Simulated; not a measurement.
**NbN: a line through an energy map**

One line of a two-coordinate grid on NbN (Fm-3m, No. 225; 2 atoms in the cell): volume per atom is varied, at c/a of the conventional cell = 0.948.

Method: DFT PBE, scalar-relativistic, plane waves, PAW.

16 further runs of the same task are left out: 16 set aside as unsound or not needed.

### 1 The system as given

The structure is cubic, space group Fm-3m (No. 225). Conventional cell: a = 4.421 Å, b = 4.421 Å, c = 4.421 Å, α = 90.00°, β = 90.00°, γ = 90.00°. Nb (site symmetry m-3m) has 6 N at 2.21 Å as nearest neighbours. N (site symmetry m-3m) is surrounded by 6 Nb at 2.21 Å.

Coordinates:

```
CELL_PARAMETERS angstrom
0.00000 2.21073 2.21073
2.21073 0.00000 2.21073
2.21073 2.21073 0.00000
ATOMIC_POSITIONS crystal
Nb 0.50000 0.50000 0.50000
N 0.00000 0.00000 0.00000
```

This cell was relaxed beforehand with the same method: volume 10.80 Å³/atom, gap on the mesh none (metal).

### 2 The scan

The energy is mapped over volume and the cell's shape.

The axes are (1) volume per atom: 7 values from 9.51 to 12.10 Å³; (2) c/a of the conventional cell: 7 values from 0.923 to 1.083.

Nothing else is relaxed (symmetry fixes all fractional coordinates). Energies count from the relaxed crystal. Points are written as (first, second).

### 3 The run at (9.94 Å³, 0.948)

The input, input.yaml:

```yaml
crystal:
  lattice:
    - [0.0, 2.1887324781, 2.0749183892]
    - [2.1887324781, 0.0, 2.0749183892]
    - [2.1887324781, 2.1887324781, 0.0]
  atoms:
    - { symbol: Nb, position: [0.5, 0.5, 0.5] }
    - { symbol: "N", position: [0.0, 0.0, 0.0] }
basis:
  ecutwfc: 520.0
kpoints:
  mp_grid: { grid: [20, 20, 20] }
hamiltonian:
  xc: pbe
scf:
  occupations: { method: gaussian, width: 0.15 }
output:
  forces: true
  stress: true
  eigenvalues: true
```

Run with:

```sh
$ dft run input.yaml --threads 1 --pin off --max-ram 2048MiB --backend cpu --events-out ev --progress --plain --runs-dir out
```

The session goes on with these runs: the other points of the line.

Before running it: what results should come out? Wanted: for each run, volume per atom; energy; slope; pressure.

As calculated:

```
volume per atom (Å³)  step  energy (meV/atom)  slope (meV/atom per Å³)  pressure (GPa)
                9.51     –                243                     −342              55
                9.94     3                125                     −208              33
               10.37     4                 59                     −100              16
               10.80     5                 35                      −13               2
               11.24     6                 45                       57              −9
               11.67     7                 83                      114             −18
               12.10     8                142                      159             −25
```

Energies count from the relaxed crystal. Rows without a step come from runs not printed here or follow by symmetry. Slopes come from the forces (and the stress, where the cell changes), not from differences of energies.

In words: The lowest point of the line is at 10.80 Å³, 35 meV/atom from the zero. Energies and slopes round the minimum, fitted together, put the minimum at 10.878 Å³, with a curvature of about 170 meV/atom per (Å³)². V·d²E/dV² there is about 300 GPa, a bulk modulus under this line's constraint. The well is lopsided: two grid steps out, the energy rises by 90 meV/atom towards smaller values and 47 meV/atom towards larger ones. The highest point computed, at 9.51 Å³, lies 207 meV/atom above the lowest. This is one cut through a surface in two coordinates; the map's lowest point lies off it.

Timing: 8 timed runs behind this (inputs of 2 atoms) needed 5.5 s to 4.5 min of wall time each (median 6 s), on one thread of AMD EPYC 9R45 (Zen 5). Of these: PBE single point (6 runs), 5.5 to 6.3 s each; PBE cell relaxation, 6.7 s. Each time covers all that its run computed. The hosts were shared with other jobs. The program was a development build.
